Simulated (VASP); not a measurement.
# HRh (Fm-3m) in VASP: notebook

One crystal, HRh, is run at these levels: r2SCAN; tasks: single point.

Everything below comes from runs of VASP 6.6.1. Logs are shortened: lines on timing, memory, paths and dates and some standing lists are left out, and cuts for length are marked.

## (1) The structure

The structure is cubic, space group Fm-3m (No. 225). The conventional cell has a = 4.025 Å, b = 4.025 Å, c = 4.025 Å, α = 90.00°, β = 90.00°, γ = 90.00°. H (site symmetry m-3m) has 6 Rh at 2.01 Å as nearest neighbours. Rh (site symmetry m-3m) is surrounded by 6 H at 2.01 Å.

The cell comes from a database or a generator and needn't be the stable form of this composition.

## (2) Single point, r2SCAN

POSCAR reads:

```
HRh
1.0
    0.0000000000      2.0125000000      2.0125000000
    2.0125000000      0.0000000000      2.0125000000
    2.0125000000      2.0125000000      0.0000000000
H Rh
1 1
Direct
    0.5000000000      0.5000000000      0.5000000000
    0.0000000000      0.0000000000      0.0000000000
```

INCAR.step1 reads:

```
PREC = Accurate
ENCUT = 520
ISMEAR = 1
SIGMA = 0.2
LREAL = F
LASPH = T
NELM = 100
NBANDS = 15
GGA = PE
ALGO = Normal
EDIFF = 1E-4
LWAVE = T
LCHARG = F
```

INCAR.step2 reads:

```
PREC = Accurate
ENCUT = 520
EDIFF = 1E-6
ISMEAR = 1
SIGMA = 0.2
LREAL = F
LASPH = T
NELM = 100
ALGO = Normal
ISIF = 2
LWAVE = F
LCHARG = F
METAGGA = R2SCAN
LMIXTAU = T
NBANDS = 15
ISTART = 1
```

KPOINTS reads:

```
Automatic mesh
0
Gamma
  11 11 11
```

Potentials or basis: VASP PAW PBE potentials, release 64 (H, Rh_pv).

The run is started by

```sh
> cat potpaw_PBE.64/H/POTCAR potpaw_PBE.64/Rh_pv/POTCAR > POTCAR
> cp INCAR.step1 INCAR
> mpirun -np 1 vasp_std > vasp.out
> cp INCAR.step2 INCAR
> mpirun -np 1 vasp_std > vasp.out
```

OUTCAR:

```text
PREC = Accurate
   ENCUT = 520
   EDIFF = 1E-6
   ISMEAR = 1
   LREAL = F
   LASPH = T
   NELM = 100
   ISIF = 2
   METAGGA = R2SCAN
   ISTART = 1

 ion  position               nearest neighbor table
   1  0.500  0.500  0.500-   2 2.01   2 2.01   2 2.01   2 2.01   2 2.01   2 2.01
   2  0.000  0.000  0.000-   1 2.01   1 2.01   1 2.01   1 2.01   1 2.01   1 2.01

  LATTYP: Found a face centered cubic cell.
 ALAT       =     4.0250000000

  Lattice vectors:

 A1 = (   0.0000000000,   2.0125000000,   2.0125000000)
 A2 = (   2.0125000000,   0.0000000000,   2.0125000000)
 A3 = (   2.0125000000,   2.0125000000,   0.0000000000)

Analysis of symmetry for initial positions (statically):
=====================================================================
 Subroutine PRICEL returns:
 Original cell was already a primitive cell.

 Routine SETGRP: Setting up the symmetry group for a
 face centered cubic supercell.

 Subroutine GETGRP returns: Found 48 space group operations
 (whereof 48 operations were pure point group operations)
 out of a pool of 48 trial point group operations.

The static configuration has the point symmetry O_h .

Analysis of symmetry for dynamics (positions and initial velocities):
=====================================================================
 Subroutine PRICEL returns:
 Original cell was already a primitive cell.

 Routine SETGRP: Setting up the symmetry group for a
 face centered cubic supercell.

 Subroutine GETGRP returns: Found 48 space group operations
 (whereof 48 operations were pure point group operations)
 out of a pool of 48 trial point group operations.

The dynamic configuration has the point symmetry O_h .

 Subroutine INISYM returns: Found 48 space group operations
 (whereof 48 operations are pure point group operations),
 and found     1 'primitive' translations

----------------------------------------------------------------------------------------

                                     Primitive cell

  volume of cell :      16.3019

  direct lattice vectors                    reciprocal lattice vectors
     0.000000000  2.012500000  2.012500000    -0.248447205  0.248447205  0.248447205
     2.012500000  0.000000000  2.012500000     0.248447205 -0.248447205  0.248447205
     2.012500000  2.012500000  0.000000000     0.248447205  0.248447205 -0.248447205

  length of vectors
     2.846104794  2.846104794  2.846104794     0.430323182  0.430323182  0.430323182

  position of ions in fractional coordinates (direct lattice)
     0.500000000  0.500000000  0.500000000
     0.000000000  0.000000000  0.000000000

  ion indices of the primitive-cell ions
   primitive index   ion index
                 1           1
                 2           2

----------------------------------------------------------------------------------------

 KPOINTS: Automatic mesh

Automatic generation of k-mesh.
 Grid dimensions read from file:
 generate k-points for:   11   11   11

 Generating k-lattice:

  Cartesian coordinates                     Fractional coordinates (reciprocal lattice)
    -0.022586110  0.022586110  0.022586110     0.090909091  0.000000000  0.000000000
     0.022586110 -0.022586110  0.022586110     0.000000000  0.090909091  0.000000000
     0.022586110  0.022586110 -0.022586110     0.000000000  0.000000000  0.090909091

  Length of vectors
     0.039120289  0.039120289  0.039120289

  Shift w.r.t. Gamma in fractional coordinates (k-lattice)
     0.000000000  0.000000000  0.000000000

 Subroutine IBZKPT returns following result:
 ===========================================

 Found     56 irreducible k-points:

 Following reciprocal coordinates:
            Coordinates               Weight
  0.000000  0.000000  0.000000      1.000000
  0.090909  0.000000  0.000000      8.000000
  0.181818  0.000000  0.000000      8.000000
  0.272727  0.000000  0.000000      8.000000
  0.363636  0.000000  0.000000      8.000000
  0.454545  0.000000  0.000000      8.000000
[... 16 lines left out ...]
 -0.272727  0.181818  0.000000     24.000000
 -0.181818  0.181818  0.000000     12.000000
 [... further k-points ...]
   k-points           NKPTS =     56   k-points in BZ     NKDIM =     56   number of bands    NBANDS=     15
   number of dos      NEDOS =    301   number of ions     NIONS =      2
   total plane-waves  NPLWV =  13824
   dimension x,y,z NGX =    24 NGY =   24 NGZ =   24
   dimension x,y,z NGXF=    48 NGYF=   48 NGZF=   48
   ions per type =               1   1
   NGX,Y,Z   is equivalent  to a cutoff of  14.02, 14.02, 14.02 a.u.
   NGXF,Y,Z  is equivalent  to a cutoff of  28.04, 28.04, 28.04 a.u.
 SYSTEM =  unknown system
   PREC   = accura    normal or accurate (medium, high low for compatibility)
   ISTART =      1    job   : 0-new  1-cont  2-samecut
   ICHARG =      0    charge: 1-file 2-atom 10-const
   ISPIN  =      1    spin polarized calculation?
   LNONCOLLINEAR =      F non collinear calculations
   LSORBIT =      F    spin-orbit coupling
   LASPH  =      T    aspherical Exc in radial PAW
   ENCUT  =  520.0 eV  38.22 Ry    6.18 a.u.   5.29  5.29  5.29*2*pi/ulx,y,z
   NELM   =    100;   NELMIN=  2; NELMDL=  0     # of ELM steps
   EDIFF  = 0.1E-05   stopping-criterion for ELM
   LREAL  =      F    real-space projection
   EDIFFG = 0.1E-04   stopping-criterion for IOM
   NSW    =      0    number of steps for IOM
   IBRION =     -1    ionic relax: 0-MD 1-quasi-New 2-CG
   NFREE  =      0    steps in history (QN), initial steepest desc. (CG)
   ISIF   =      2    stress and relaxation
   ISYM   =      2    0-nonsym 1-usesym 2-fastsym
   POTIM  = 0.5000    time-step for ionic-motion
   TEBEG  =    0.0;   TEEND  =   0.0 temperature during run
   PSTRESS=    0.0 pullay stress
   NELECT =      16.0000    total number of electrons
   NUPDOWN=      -1.0000    fix difference up-down
   EMIN   =  10.00;   EMAX   =-10.00  energy-range for DOS
   EFERMI =   0.00;   METHOD = LEGACY
   ISMEAR =     1;   SIGMA  =   0.20  broadening in eV -4-tet -1-fermi 0-gaus
   EFERMI_NEDOS =   21; number of points for ismear=-14 and -15
   IALGO  =     38    algorithm
   IMIX   =      4    mixing-type and parameters
     AMIX     =   0.40;   BMIX     =  1.00
     AMIX_MAG =   1.60;   BMIX_MAG =  1.00
  volume/ion in A,a.u.               =       8.15        55.01
  Fermi-wavevector in a.u.,A,eV,Ry     =   1.626930  3.074452 36.013289  2.646902
  Thomas-Fermi vector in A             =   2.719809
   LORBIT       =      0    0 simple, 1 ext, 2 COOP (PROOUT), +10 PAW based schemes
   METAGGA = R2SCAN    functional components
   LHFCALC =     F    Hartree Fock is set to
   AEXX    =    0.0000 exact exchange contribution
   IVDW    =     0    specifies the selected vdW correction
   LEPSILON=     F    determine dielectric tensor
   LRPA    =     F    only Hartree local field effects (RPA)
 non-spin polarized calculation
 Methfessel and Paxton  Order N= 1 SIGMA  =   0.20
  energy-cutoff  :      520.00
  volume of cell :       16.30
 maximum number of plane-waves:       459
 NGX is ok and might be reduce to    24
   NGX = 11   NGY = 11   NGZ = 11

 number of electron      15.9999998 magnetization

 Free energy of the ion-electron system (eV)
  ---------------------------------------------------
  ext. energy  EPLUGINS =         0.00000000
  ---------------------------------------------------
  free energy    TOTEN  =       -27.46132335 eV

  energy without entropy =      -27.45619031  energy(sigma->0) =      -27.45961234

 E-fermi :  10.5183     XC(G=0): -14.7189

 val. band max:       10.5056122487   @ k =  -0.4545   0.1818   0.0000
 cond. band min:      10.5429110722   @ k =  -0.3636   0.3636   0.1818
 fundamental gap:      0.0372988236
 Fermi energy:        10.5182988814

 k-point     1 :       0.0000    0.0000    0.0000
  band No.  band energies     occupation
      1     -37.1139      2.00000
      2     -37.1139      2.00000
      3     -37.1139      2.00000
      4      -0.6793      2.00000
      5       7.6126      2.00000
      6       7.6126      2.00000
      7       7.6126      2.00000
      8       9.1847      2.00000
      9       9.1847      2.00000
     10      22.6914      0.00000
     11      26.3641      0.00000
     12      28.2166      0.00000
     13      28.2166      0.00000
     14      28.2166      0.00000
     15      28.6788      0.00000

 k-point     2 :       0.0909    0.0000    0.0000
  band No.  band energies     occupation
      1     -37.1518      2.00000
      2     -37.1189      2.00000
      3     -37.1189      2.00000
      4      -0.4077      2.00000
      5       7.4811      2.00000
      6       7.7137      2.00000
      7       7.7137      2.00000
      8       9.1136      2.00000
      9       9.1136      2.00000
     10      21.4975      0.00000
     11      26.6850      0.00000
     12      28.6220      0.00000
     13      28.6221      0.00000
     14      28.6795      0.00000
     15      29.4622      0.00000

 k-point     3 :       0.1818    0.0000    0.0000
  band No.  band energies     occupation
      1     -37.2528      2.00000
      2     -37.1323      2.00000
      3     -37.1323      2.00000
      4       0.3668      2.00000
      5       7.1304      2.00000
      6       7.8579      2.00000
      7       7.8579      2.00000
      8       9.0891      2.00000
      9       9.0891      2.00000
     10      19.5421      0.00000
     11      26.9164      0.00000
     12      28.6791      0.00000
     13      29.7060      0.00000
     14      29.7060      0.00000
     15      31.0450      0.00000

 k-point     4 :       0.2727    0.0000    0.0000
  band No.  band energies     occupation
      1     -37.3832      2.00000
      2     -37.1498      2.00000
      3     -37.1498      2.00000
      4       1.5262      2.00000
      5       6.6395      2.00000
      6       7.7232      2.00000
      7       7.7232      2.00000
      8       9.4711      2.00000
      9       9.4711      2.00000
     10      17.9609      0.00000
     11      25.3375      0.00000
     12      28.6793      0.00000
     13      31.0034      0.00000
     14      31.0034      0.00000
     15      32.8563      0.00000
[... 307 lines left out ...]
 k-point    22 :      -0.3636    0.1818    0.0000
  band No.  band energies     occupation
      1     -37.5108      2.00000
      2     -37.2757      2.00000
      3     -37.1874      2.00000
      4       3.4862      2.00000
      5       5.5846      2.00000
      6       7.3315      2.00000
      7       7.8968      2.00000
      8       9.9699      2.00073
      9      11.6710     -0.00000
     10      17.1228      0.00000
     11      21.4223      0.00000
     12      26.2077      0.00000
     13      28.6791      0.00000
     14      29.0805      0.00000
     15      34.3141      0.00000

 k-point    23 :      -0.2727    0.1818    0.0000
  band No.  band energies     occupation
      1     -37.4481      2.00000
      2     -37.2617      2.00000
      3     -37.1657      2.00000
      4       2.7572      2.00000
      5       6.2707      2.00000
      6       7.0138      2.00000
      7       8.0198      2.00000
      8       9.2354      2.00000
      9      11.1760     -0.00003
     10      17.7957      0.00000
     11      22.9670      0.00000
     12      26.5110      0.00000
     13      28.6792      0.00000
     14      31.2431      0.00000
     15      32.0978      0.00000

 k-point    24 :      -0.1818    0.1818    0.0000
  band No.  band energies     occupation
      1     -37.3709      2.00000
      2     -37.2213      2.00000
      3     -37.1453      2.00000
      4       1.7772      2.00000
      5       6.7904      2.00000
      6       7.1679      2.00000
      7       8.2598      2.00000
      8       8.5856      2.00000
      9      10.4154      1.75573
     10      18.3866      0.00000
     11      24.8520      0.00000
     12      28.0923      0.00000
     13      28.6797      0.00000
     14      30.2144      0.00000
     15      32.4830      0.00000

 [... further k-points ...]

------------------------ aborting loop because EDIFF is reached ----------------------------------------

  FORCE on cell =-STRESS in cart. coord.  units (eV):
  Direction    XX          YY          ZZ          XY          YZ          ZX
  --------------------------------------------------------------------------------------
  -------------------------------------------------------------------------------------
  Total       -0.2279123     -0.2279123     -0.2279123      0.0000000     -0.0000000     -0.0000000
  in kB      -22.3996242    -22.3996242    -22.3996242      0.0000000     -0.0000000     -0.0000000
  external PRESSURE =     -22.3996242 kB  Pullay stress =       0.0000000 kB

 VOLUME and BASIS-vectors are now :
 -----------------------------------------------------------------------------
  energy-cutoff  :      520.00
  volume of cell :       16.30
      direct lattice vectors                 reciprocal lattice vectors
     0.000000000  2.012500000  2.012500000    -0.248447205  0.248447205  0.248447205
     2.012500000  0.000000000  2.012500000     0.248447205 -0.248447205  0.248447205
     2.012500000  2.012500000  0.000000000     0.248447205  0.248447205 -0.248447205

 POSITION                                       TOTAL-FORCE (eV/Angst)
 -----------------------------------------------------------------------------------
      2.01250      2.01250      2.01250         0.000000     -0.000000     -0.000000
      0.00000      0.00000      0.00000        -0.000000      0.000000      0.000000
 -----------------------------------------------------------------------------------
    total drift:                                0.000000     -0.000000     -0.000000

  FREE ENERGIE OF THE ION-ELECTRON SYSTEM (eV)
  ---------------------------------------------------
  free  energy   TOTEN  =       -27.4613233494 eV

  energy  without entropy=      -27.4561903149  energy(sigma->0) =      -27.45961234
```

Run time: 16 s. Hardware: 1 thread of Intel Xeon 6975P-C (Granite Rapids), shared host; peak memory 0.15 GiB.

Results:

| Item | Value |
| --- | --- |
| Free energy | -27.4613 eV |
| Pressure | -2.2 GPa |
| Band gap on the k mesh | none (metal or under the smearing width) |

Caveat: the PAW data sets were made with another functional, which shifts forces and pressure a little.

## (3) Single point, r2SCAN

POSCAR is that of step 2.

INCAR.step1 reads:

```
PREC = Accurate ; ENCUT = 520
ISMEAR = 1 ; SIGMA = 0.5
LREAL = False ; LASPH = True
NELM = 100 ; NBANDS = 15
GGA = PE ; ALGO = Normal
EDIFF = 1E-4 ; LWAVE = True
LCHARG = False
```

INCAR.step2 reads:

```
PREC = Accurate ; ENCUT = 520
EDIFF = 1E-6 ; ISMEAR = 1
SIGMA = 0.5 ; LREAL = False
LASPH = True ; NELM = 100
ALGO = Normal ; ISIF = 2
LWAVE = False ; LCHARG = False
METAGGA = R2SCAN ; LMIXTAU = True
NBANDS = 15 ; ISTART = 1
```

KPOINTS is that of step 2.

Potentials or basis: VASP PAW PBE potentials, release 64 (H, Rh_pv).

The run is started by

```sh
> cat potpaw_PBE.64/H/POTCAR potpaw_PBE.64/Rh_pv/POTCAR > POTCAR
> cp INCAR.step1 INCAR
> mpirun -np 1 vasp_std > vasp.out
> cp INCAR.step2 INCAR
> mpirun -np 1 vasp_std > vasp.out
```

It took 16 s on 1 thread of Intel Xeon 6975P-C (Granite Rapids), shared host; peak memory 0.14 GiB.

It converged, with:

| Quantity | Value |
| --- | --- |
| Free energy | -27.4741 eV |
| Pressure | -2.0 GPa |
| Band gap on the k mesh | none (metal or under the smearing width) |

Levels at points of the mesh, in eV from the Fermi level:
```tsv
k point	band 6	band 7	band 8	band 9	band 10	band 11
(0.00, 0.00, 0.00)	-2.92	-2.92	-1.34	-1.34	12.16	15.83
```

Caveat: the PAW data sets were made with another functional, which shifts forces and pressure a little.

## (4) Single point, r2SCAN

POSCAR is that of step 3.

INCAR.step1 reads:

```
PREC     = Accurate       # precision mode
ENCUT    = 520            # plane-wave cutoff, eV
ISMEAR   = 1              # smearing method
SIGMA    = 0.1            # smearing width, eV
LREAL    = F              # projectors in reciprocal space
LASPH    = T              # aspherical terms in the spheres
NELM     = 100            # most SCF steps
NBANDS   = 15             # bands
GGA      = PE             # functional
ALGO     = Normal         # electronic algorithm
EDIFF    = 1E-4           # SCF threshold, eV
LWAVE    = T              # write WAVECAR
LCHARG   = F              # write CHGCAR
```

INCAR.step2 reads:

```
PREC     = Accurate       # precision mode
ENCUT    = 520            # plane-wave cutoff, eV
EDIFF    = 1E-6           # SCF threshold, eV
ISMEAR   = 1              # smearing method
SIGMA    = 0.1            # smearing width, eV
LREAL    = F              # projectors in reciprocal space
LASPH    = T              # aspherical terms in the spheres
NELM     = 100            # most SCF steps
ALGO     = Normal         # electronic algorithm
ISIF     = 2              # what is computed and relaxed
LWAVE    = F              # write WAVECAR
LCHARG   = T              # write CHGCAR
METAGGA  = R2SCAN         # meta-GGA
LMIXTAU  = T            
LELF     = T              # ELF
LVHAR    = T            
NBANDS   = 15             # bands
ISTART   = 1
```

KPOINTS is that of step 3.

The run is started by

```sh
> cat potpaw_PBE.64/H/POTCAR potpaw_PBE.64/Rh_pv/POTCAR > POTCAR
> cp INCAR.step1 INCAR
> mpirun -np 1 vasp_std > vasp.out
> cp INCAR.step2 INCAR
> mpirun -np 1 vasp_std > vasp.out
```

It took 18 s on 1 thread of Intel Xeon 6975P-C (Granite Rapids), shared host; peak memory 0.15 GiB.

The run converged. Its results:

```
Free energy            : -27.4599 eV
Pressure               : -2.3 GPa
Band gap on the k mesh : none (metal or under the smearing width)
```

Levels at points of the mesh, in eV from the Fermi level:
```csv
k point,band 4,band 5,band 6,band 7,band 8,band 9,band 10,band 11,band 12,band 13
"(0.00, 0.00, 0.00)",-11.20,-2.91,-2.91,-2.91,-1.33,-1.33,12.18,15.85,17.70,17.70
```

Caveat: the PAW data sets were made with another functional, which shifts forces and pressure a little.

## (5) Overview

| smearing | gap on the mesh (eV) | pressure (GPa) |
| --- | --- | --- |
| methfessel-paxton 0.2 eV | none | -2.2 |
| methfessel-paxton 0.5 eV | none | -2.0 |
| methfessel-paxton 0.1 eV | none | -2.3 |

Alike in all rows: task single point; level r2SCAN; potentials or basis VASP PAW PBE potentials, release 64 (H, Rh_pv); no spin polarisation; cell as given; k mesh 11 × 11 × 11; cutoff (eV) 520.

Every run on the cell as given and a fine mesh finds a metal.

Caveats: the PAW data sets were made with another functional, which shifts forces and pressure a little.

Absolute energies hang on the potentials; compare differences alone.
